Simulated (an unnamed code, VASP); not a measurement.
**B26P26S (V_B-S_P): VASP beside the unnamed code**

One calculation is typed for both programs; each brings its own data sets. How far apart do they land? Of the first pair: The cell is taken from a series of runs on this material, whose earlier steps may have relaxed, scaled, displaced or heated it; both programs get it as it stands.

Method: plane waves, with VASP 6.6.1 beside it; r2SCAN, in the unnamed code.

### Step 1. The starting structure

The cell holds 53 atoms: 26 B, 26 P and 1 S. Cell: a = 9.623 Å, b = 9.623 Å, c = 9.623 Å, α = 60.0°, β = 60.0°, γ = 60.0°. It derives from BP (BP (F-43m)). Nearest the centre at fractional (0.625, 0.292, 0.625): S53 at 0.94 Å, P39 at 2.42 Å, P45 at 2.42 Å, P37 at 2.43 Å, B23 at 2.45 Å, B15 at 2.46 Å, B21 at 2.46 Å, P38 at 3.33 Å. The cell carries charge −2.

Coordinates:

```xyz
53
Lattice="0.0000 6.8046 6.8046 6.8046 0.0000 6.8046 6.8046 6.8046 0.0000" Properties=species:S:1:pos:R:3 pbc="T T T"
B     6.8070    6.8053   13.6055
B     9.0766    9.0789   13.6054
B     4.5510    4.5379    0.0322
B     2.2664    6.8104    9.0649
B     4.5510    2.3104    2.2598
B     6.7841    4.5341    2.2559
B     4.5448    0.0124    4.5388
B     6.8070    9.0791   11.3317
B     9.0709   11.3431   11.3368
B     6.8068    2.2744    9.0706
B     9.0797    4.5473    9.0737
B    11.3385    6.8060    9.0660
B     2.2657    2.3104    4.5450
B     4.5339    4.5396    4.5279
B     6.7728    6.8134    4.5353
B     4.5331    2.2746    6.8010
B     6.8068    4.5442    6.8008
B     9.0703    6.8232    6.8368
B     0.0382    4.5379    4.5450
B     9.0720    6.8060   11.3325
B     4.5413    9.0450    4.5353
B     2.2619    4.5341    6.7781
B     4.5413    6.8134    6.7668
B     4.5382    4.5385    9.0649
B     6.8428    6.8232    9.0643
B     9.0665    9.0563    9.0605
P     3.4021    3.3887    3.3961
P     5.6750    5.6708    3.3926
P     7.9432    7.9585    3.4145
P     5.6707    3.4082    5.6647
P     7.9432    5.6927    5.6803
P    10.1935    7.9459    5.6677
P     7.9440    3.4116    7.9380
P    10.2066    5.6742    7.9151
P    12.4753    7.9428    7.9346
P     3.3986    5.6708    5.6690
P     7.9079   10.1801    5.7011
P     5.6863    5.6927    7.9372
P     7.9079    7.9792    7.9020
P    10.1952   10.2115    7.9333
P     7.9211    5.6742   10.2006
P    10.2032    7.9472   10.1972
P    12.4909   10.2153   10.2191
P     3.4205    7.9585    7.9372
P     5.7071   10.1801    7.9020
P     7.9393   12.4674    7.9333
P     5.6737    7.9459   10.1875
P     7.9393   10.2115   10.1892
P    10.2111   12.4833   10.2051
P     7.9406    7.9428   12.4693
P    10.2251   10.2153   12.4849
P    12.4783   12.4656   12.4723
S     5.6946    7.9667    5.6886
```

### Step 2. The unnamed code: single point, r2SCAN, pair 1

The unnamed code runs on its PAW soft_1 files.

A single point takes one fixed geometry, so differences don't come from the geometry; what else differs is listed under the comparison.

File input.yaml:

```yaml
crystal:
  checkpoint: "../qm2.relax.run"
  host: checkpoint
total_charge: -2
basis:
  ecutwfc: 500
  xc_grid: 2
hamiltonian:
  xc: r2scan
  pseudopotentials: { kind: paw, paw: { folder: soft_1 } }
kpoints:
  mp_grid: { grid: [2, 2, 2], shift: [0.5, 0.5, 0.5] }
scf:
  occupations: { method: fixed }
  max_iter: 60
output:
  forces: true
  eigenvalues: true
  charged_corrections:
    epsilon: 9.31
    static_epsilon: 9.42
    defect_position: [0.625, 0.291667, 0.625]
  eigenstates: { localisation: true }
  populations: true
checkpoint:
  read: "../qm2.relax.run"
  write: "../qm2.point.run"
  compress: false
  write_wavefunctions: false
  write_every: 100000
```

Command:

```console
> dft run input.yaml --threads 4 --pin off --max-ram 7536MiB --backend cpu --events-out ev --progress --plain --runs-dir out
```

Numbers of over 12 decimals in the logs are rounded to 6 here.

The log of the run:

```text
Warning: at least one further symmetry operation maps every atom of the structure, as the run holds it, onto an atom to within 3.18e-5 (fractional), and is not used: no operation is sought that the atoms, as the run holds them, miss by more than 2.00e-5, twice crystal.symmetry.tolerance (1.0e-5). The run uses 1 unitary operations. The run imposes no operation that its atoms and lattice do not hold. Figures that only  [...]
crystal.checkpoint: the structure is that of <dir>, a `relax` run, at its step 5: its result, under r2scan at a charge of -2 e; 53 atoms read, 0 with a starting moment; crystal.structure_sha256 for this input is
Engine: dft, aarch64-unknown-linux-gnu
Pseudopotentials: kind: paw
Pseudopotential: B, paw, valence charge 3, recommended cutoff 500 eV (meta_gga), soft_1/B.paw
Pseudopotential: P, paw, valence charge 5, recommended cutoff 500 eV (meta_gga), soft_1/P.paw
Pseudopotential: S, paw, valence charge 6, recommended cutoff 500 eV (meta_gga), soft_1/S.paw
Functional definition: r2SCAN
  parameter k0 = 0.174
  parameter k1 = 0.065
  parameter a1 = 4.9479
  exchange = r2scan_x(k0 = k0, k1 = k1, a1 = a1)
  correlation = r2scan_c
Crystal: 53 atoms, lattice volume = 630.129 Å³
Basis set: ecut = 500 eV, 16049 PW (Γ), exchange–correlation on 144×144×144 points (8 copies of the dense FFT grid, shifted against one another)
Bands: 161, of which v1, the nominal top of the filled ones, is band 108 counted from 1 (107 counted from 0)
Symmetry: 1 space group operations
Space group: P1 (ITA 1), of the structure as read, at distance tolerance 8.6e-5 Å
k-points: 4 of 8 (time reversal used)
Non-local potential: B, projectors of the file, l = 0: 2, l = 1: 2, l = 2: 1
Non-local potential: P, projectors of the file, l = 0: 2, l = 1: 2, l = 2: 1
Non-local potential: S, projectors of the file, l = 0: 2, l = 1: 2, l = 2: 1
PAW form: soft (Blöchl's): semilocal exchange-correlation on the pseudo side does not see the compensation charge
PAW frozen core: B, regenerated for the run's functional (the file was generated under x = pbe(κ = 0.804, μ = 0.219515), c = pbe(β = 0.066725))
PAW frozen core: P, regenerated for the run's functional (the file was generated under x = pbe(κ = 0.804, μ = 0.219515), c = pbe(β = 0.066725))
PAW frozen core: S, regenerated for the run's functional (the file was generated under x = pbe(κ = 0.804, μ = 0.219515), c = pbe(β = 0.066725))
PAW one-centre angular grid: B, 302 points (default); XC on 223 of its mesh's 2233 points in the sphere
PAW one-centre angular grid: P, 302 points (default); XC on 160 Gauss nodes
PAW one-centre angular grid: S, 302 points (default); XC on 160 Gauss nodes
Initial density: read from a saved state, or passed on in memory by an earlier SCF of this step, an earlier step, the calling program or the single point that the run made first
Initial wavefunctions: those read from a saved state, or passed on in memory by an earlier step or the calling program
Functional: x = r2scan, c = r2scan; τ floored in thin density (d = 2e-4 eV/Å³)
SCF iter   1: F=—  HF=-24717.474950 eV  |F-HF|=—  |Δ(HF+E_count)|=         —  Δρ=1.64e-6  dr2=1.75e-8  dr2_τ=2.34e-10  ethr=2.56e-11  ⟨swp⟩=3.0  Hψ=1521  notcnv=0
preconditioner: auto → Resta (q_TF=auto, 2.282 Å⁻¹)  ε∞=4.7  [insulator: Δε(μ)=0.617 eV  Ē_g=11.303 eV  n_scr=136 (ndim 8)  ℏωp=21.7 eV  f_vac=0.000  ε∞_Penn≈4.7]
SCF iter   2: F=-24717.474950 eV  HF=-24717.474950 eV  |F-HF|=2.28e-9  |Δ(HF+E_count)|=   4.01e-9  Δρ=1.05e-6  dr2=7.24e-9  dr2_τ=8.95e-11  ethr=8.10e-12  ⟨swp⟩=3.0  Hψ=1109  notcnv=0
SCF 1 converged in 2 iterations: F = -24717.474950 eV  dr2 = 7.24e-9
  greatest PAW one-centre occupation: 0.853 electrons in one spin orbital (limit 2), on the S atom at site 21 (counted from 0), in its partial waves of l = 0
SCF converged after 2 iterations
Free energy (F): -24717.474950 eV
Harris-Foulkes:  -24717.474950 eV  (|F-HF|=2.28e-9)
Internal energy: -24717.474950 eV  (E = F + TS)
E sigma→0 (E₀):  -24717.474950 eV
Fermi energy:    10.148647 eV
--- Per-component energies (eV) ---
  E_band       = 490.119069
  E_kinetic    = 3272.112642
  E_local      = -1709.483483  (includes V_loc(G=0)·N_el)
  E_nonlocal   = 1052.183584
  E_hartree    = 484.153831
  E_xc         = -2741.964381
  E_vxc        = -2949.846083  (∫ρ·V_xc dr)
  E_paw        = -17404.898587  (= ΣΔE_a)
[...]
atom  39  B      0.00240914    -0.00069093    -0.00037409
  atom  40  P      0.00110858    -0.00079611    -0.00070005
  atom  41  B     -0.00530162    -0.00053432    -0.00462134
  atom  42  P     -0.00601449     0.00177422    -0.00488127
  atom  43  B      0.00140908     0.00071118    -0.00030082
  atom  44  P      0.00203693     0.00238387    -0.00197131
  atom  45  B     -0.00637545    -0.00634028    -0.00038098
  atom  46  P     -0.00544235    -0.00520126     0.00167834
  atom  47  P      0.00461598     0.00457131     0.00588628
  atom  48  B     -0.00312375    -0.00213290    -0.00208306
  atom  49  P     -0.00021159    -0.00146686    -0.00153889
  atom  50  B      0.00163328    -0.00333573     0.00227306
  atom  51  P      0.00419751    -0.00044028     0.00332679
  atom  52  B      0.00104388    -0.00050482     0.00113941
  atom  53  P      0.00147233    -0.00099209     0.00240567
  max |Σ_I F_I| component: 3.38e-3 eV/Å
--- Charged-cell corrections in eV (Makov–Payne, q = -2.000 e, ε = 9.310 of the electrons, 9.420 with the ions) ---
  F (periodic)     = -24717.474950  (uncorrected; the corrections below are reported, never added to it)
  E_corr1          = +1.042146  (monopole, q²α_M/2εL)
  F Makov-Payne    = n/a  (the rows are of the electrons' constant alone; dft place-levels tells what screens the charge)
  no potential alignment in this run, which stands beside a crystal: run the host's input off dft write-host-input, and read the two finished runs by dft place-levels (neither reads a slab, a wire or a sheet, whose cell leaves a vacuum)
--- Band table (eV) ---
  k-point 0: bands = [... 104 lower, 8.4473, 8.4473, 10.1486, 10.1486, 10.8369, 10.9021, 10.9022, 11.1398, ... 49 higher]
  k-point 1: bands = [... 104 lower, 8.2575, 8.5766, 9.1252, 9.9623, 10.7659, 11.6023, 11.7276, 11.7408, ... 49 higher]
  k-point 2: bands = [... 104 lower, 8.2574, 8.5766, 9.1251, 9.9624, 10.7659, 11.6023, 11.7275, 11.7409, ... 49 higher]
  k-point 3: bands = [... 104 lower, 8.2574, 8.5765, 9.1252, 9.9624, 10.7659, 11.6023, 11.7275, 11.7409, ... 49 higher]
--- Löwdin populations: 53 sites ---
  site symbol       q [e]
     0      B      3.6492
     1      P      4.3158
     2      B      3.6531
     3      P      4.3283
     4      B      3.6573
     5      P      4.3396
     6      B      3.6541
     7      P      4.3310
     8      B      3.6573
     9      P      4.3396
    10      B      3.6433
    11      P      4.3295
    12      B      3.6621
    13      P      4.3287
    14      B      3.6492
    15      P      4.3158
    16      B      3.6540
    17      P      4.3310
    18      B      3.6531
    19      P      4.3283
    20      B      3.6491
    21      S      5.5534
    22      B      3.6504
    23      P      4.7459
[...]
45      P      4.3268
    46      P      4.3323
    47      B      3.6540
    48      P      4.3310
    49      B      3.6573
    50      P      4.3396
    51      B      3.6433
    52      P      4.3295
  spilling = 0.008688 (of n_electrons = 216.000000)
```

Wall time 18 s (4 threads of Arm Neoverse V2, shared host); peak memory 2.6 GiB.

### Step 3. VASP: single point, r2SCAN, pair 1

The same cell, functional and mesh now go to VASP, with its own data sets.

Lines of VASP's logs that name or quote its potential files are left out.

File INCAR:

```
SYSTEM = B26P26S
PREC = Accurate
ENCUT = 460
EDIFF = 1E-06
NELM = 120
ISMEAR = 0
SIGMA = 0.01
LREAL = Auto
ALGO = Normal
METAGGA = R2SCAN
LASPH = .TRUE.
NELECT = 216
NBANDS = 152
LORBIT = 11
LWAVE = .FALSE.
LCHARG = .FALSE.
ISIF = 2
ISYM = 0
GGA_COMPAT = .FALSE.
EFERMI = MIDGAP
LMIXTAU = .TRUE.
KPAR = 4
```

File POSCAR:

```
B26P26S
1.0
    0.0000000000      6.8045562257      6.8045562257
    6.8045562257      0.0000000000      6.8045562257
    6.8045562257      6.8045562257      0.0000000000
B P S
26 26 1
Direct
    0.9996122652      0.9998624145      0.0004933203
    0.9998934991      0.9995546290      0.3343509044
    0.0014039390      0.0033316160      0.6654861208
    0.9999878037      0.3321976264      0.0008688588
    0.0014039391      0.3306898454      0.3381278914
    0.0004303322      0.3311015017      0.6658977771
    0.0004702016      0.6665549813      0.0013512567
    0.9996122652      0.6656970449      0.3346586899
    0.9999878037      0.6660725834      0.6669939018
    0.3334698493      0.9995546290      0.0007745542
    0.3336956099      0.9997803896      0.3345766650
    0.3331306284      0.9992154081      0.6670875678
    0.3372468363      0.3306898454      0.0022849942
    0.3331306284      0.3322912924      0.3340116835
    0.3362413263      0.3302689140      0.6650651894
    0.3337776348      0.6656970449      0.0004933203
    0.3334698493      0.6659782788      0.3343509044
    0.3372468363      0.6674887188      0.6654861208
    0.6646050657      0.0033316160      0.0022849942
    0.6662065127      0.9992154081      0.3340116835
    0.6641841343      0.0023261060      0.6650651894
    0.6650167220      0.3311015017      0.0013113873
    0.6641841343      0.3302689140      0.3371223814
    0.6661128467      0.6660725834      0.0008688588
    0.6646050657      0.6674887188      0.3381278914
    0.6650167220      0.6665151119      0.6658977771
    0.2485620260      0.2505249530      0.2494430810
    0.2489769545      0.2496037918      0.5844000672
    0.2520211814      0.2497782602      0.9175568793
    0.2499926622      0.5824937873      0.2508737173
    0.2520211814      0.5827606039      0.5845745356
    0.2513126219      0.5816219259      0.9164182013
    0.2502414062      0.9163261859      0.2511224613
    0.2485620259      0.9146468056      0.5853212284
    0.2499926622      0.9160774419      0.9172900627
    0.5835190121      0.2496037918      0.2498580096
    0.5858730248      0.2519578045      0.9101972597
    0.5836934805      0.5827606039      0.2529022365
    0.5858730248      0.5754009843      0.5867540799
    0.5841356915      0.5817485413      0.9165448167
    0.5844401733      0.9146468056      0.2494430810
    0.5835190121      0.9150617342      0.5844000672
    0.5836934805      0.9181059611      0.9175568793
    0.9166758242      0.2497782602      0.2529022365
    0.9093162046      0.2519578045      0.5867540799
    0.9156637616      0.2502204712      0.9165448167
    0.9155371462      0.5816219259      0.2521936770
    0.9156637616      0.5817485413      0.5850167466
    0.9168310541      0.5829158338      0.9177121092
    0.9164090076      0.9160774419      0.2508737173
    0.9166758242      0.9181059611      0.5845745356
    0.9155371462      0.9173974016      0.9164182013
    0.5849560308      0.2510408105      0.5858370859
```

File KPOINTS:

```
Points of the shifted mesh
8
Reciprocal
 0.2500000000  0.2500000000  0.2500000000 1
 0.2500000000  0.2500000000  0.7500000000 1
 0.2500000000  0.7500000000  0.2500000000 1
 0.2500000000  0.7500000000  0.7500000000 1
 0.7500000000  0.2500000000  0.2500000000 1
 0.7500000000  0.2500000000  0.7500000000 1
 0.7500000000  0.7500000000  0.2500000000 1
 0.7500000000  0.7500000000  0.7500000000 1
```

Potentials, in the order of the species: B, P and S (PBE family, release 64).

Command:

```console
> mpirun -np 8 vasp_std
```

The log of the run:

```text
[banner, memory and clock lines left out]
running    8 mpi-ranks, on    1 nodes
[...]
|                                                                             |
|           W    W    AA    RRRRR   N    N  II  N    N   GGGG   !!!           |
|           W    W   A  A   R    R  NN   N  II  NN   N  G    G  !!!           |
|           W    W  A    A  R    R  N N  N  II  N N  N  G       !!!           |
|           W WW W  AAAAAA  RRRRR   N  N N  II  N  N N  G  GGG   !            |
|           WW  WW  A    A  R   R   N   NN  II  N   NN  G    G                |
|           W    W  A    A  R    R  N    N  II  N    N   GGGG   !!!           |
|                                                                             |
|     For optimal performance we recommend to set                             |
|       NCORE = 2 up to number-of-cores-per-socket                            |
|     NCORE specifies how many cores store one orbital (NPAR=cpu/NCORE).      |
|     This setting can greatly improve the performance of VASP for DFT.       |
[...]
DAV:   5    -0.490821520727E+03   -0.35408E-01   -0.35306E-01  3048   0.117E+00BRMIX: very serious problems
 the old and the new charge density differ
 old charge density:   214.00000 new  216.00000
BRMIX: very serious problems
 the old and the new charge density differ
 old charge density:   214.00000 new  216.00000
BRMIX: very serious problems
 the old and the new charge density differ
 old charge density:   214.00000 new  216.00000
BRMIX: very serious problems
 the old and the new charge density differ
 old charge density:   214.00000 new  216.00000
    0.416E+01
DAV:   6    -0.460415902701E+03    0.30406E+02   -0.26017E+01  2760   0.112E+01    0.258E+01
DAV:   7    -0.431739652212E+03    0.28676E+02   -0.75362E+00  3056   0.653E+00    0.584E+00
DAV:   8    -0.437392680994E+03   -0.56530E+01   -0.10456E+01  2624   0.772E+00    0.318E+00
DAV:   9    -0.439405595874E+03   -0.20129E+01   -0.13450E+00  2704   0.333E+00    0.251E+00
[...]
DAV:  20    -0.439410970843E+03   -0.18794E-05   -0.42825E-07  1440   0.211E-03    0.559E-03
DAV:  21    -0.439410969737E+03    0.11061E-05   -0.48253E-07  1408   0.261E-03    0.259E-03
DAV:  22    -0.439410970336E+03   -0.59925E-06   -0.20589E-07  1408   0.142E-03
   1 F= -.43941097E+03 E0= -.43941097E+03  d E =0.000000E+00
```

Parts of OUTCAR (step 3):

```text
  Total       20.6273538     20.6157776     20.6329640     -1.3275939     -1.3389628     -1.3269132
  in kB       52.4474870     52.4180530     52.4617515     -3.3755646     -3.4044713     -3.3738339
  external PRESSURE =      52.4424305 kB  Pullay stress =       0.0000000 kB

 POSITION                                       TOTAL-FORCE (eV/Angst)
 -----------------------------------------------------------------------------------
      6.80698      6.80527     13.60554         0.000557     -0.001358      0.002252
      9.07664      9.07894     13.60536         0.000759     -0.000139      0.000830
      4.55101      4.53789      0.03222         0.002778     -0.003094      0.003259
      2.26637      6.81039      9.06493        -0.001392     -0.004900     -0.001597
      4.55101      2.31036      2.25975         0.002243      0.002820     -0.002583
      6.78414      4.53407      2.25593        -0.001434     -0.005142     -0.004359
      4.54481      0.01239      4.53881        -0.000723     -0.000561     -0.000972
      6.80698      9.07912     11.33169         0.000490      0.001273     -0.000793
      9.07093     11.34307     11.33680        -0.002150     -0.001669     -0.005036
      6.80680      2.27438      9.07064         0.000449     -0.000309      0.001095
      9.07971      4.54730      9.07371         0.001853      0.001375      0.001909
     11.33845      6.80604      9.06602        -0.002497     -0.002928      0.003672
      2.26575      2.31036      4.54501        -0.002707      0.002821      0.002543
      4.53390      4.53961      4.52790        -0.002708      0.002321     -0.002519
[...]
-----------------------------------------------------------------------------------
    total drift:                               -0.002514     -0.006544      0.007429

  FREE ENERGIE OF THE ION-ELECTRON SYSTEM (eV)
  ---------------------------------------------------
  free  energy   TOTEN  =      -439.4109703358 eV

  energy  without entropy=     -439.4109703358  energy(sigma->0) =     -439.41097034

[... 2 further parts left out ...]
```

The cell is charged against a uniform background.

The run ends at a pressure of 5.24 GPa, with forces up to 0.046 eV/Å.

### Step 4. Side by side

Known differences besides the potentials themselves: VASP keeps PBE cores, the unnamed code makes them for the functional; fixed occupations in the unnamed code, narrow Gaussian smearing in VASP; the cutoff is 500 eV in the unnamed code and 460 eV in VASP (PREC = Accurate, projectors in real space). Total energies have different zeros and are not compared.

Compared:

| quantity | unnamed code | VASP | difference |
| --- | --- | --- | --- |
| gap on the k mesh (eV) | 0.617 | 0.639 | -0.022 |

The largest component of a force difference here is 31 meV/Å. A gap on the mesh is an upper bound, since the band edges may lie between its points. The cell carries a charge of -2 e against a uniform background, so its pressure also hangs on how the neutralising background is counted, and in a defect's cell a gap may be the spacing between its levels.

(Part 1 of 3 ends here.)

[Lines on the potential files, build, host, timing and source positions are cut from VASP's logs without a mark.]

[Logs are printed without paths, hosts, clocks, repeated set-up lines and the standing remarks that a program may print on its own settings, such as how far it seeks lower states.]

[Hosts, paths, dates, database ids (printed as entryN), source tags and the programs' standing remarks are cut or masked in the printed files.]

[VASP runs that did not converge can be left out without a line of their own.]
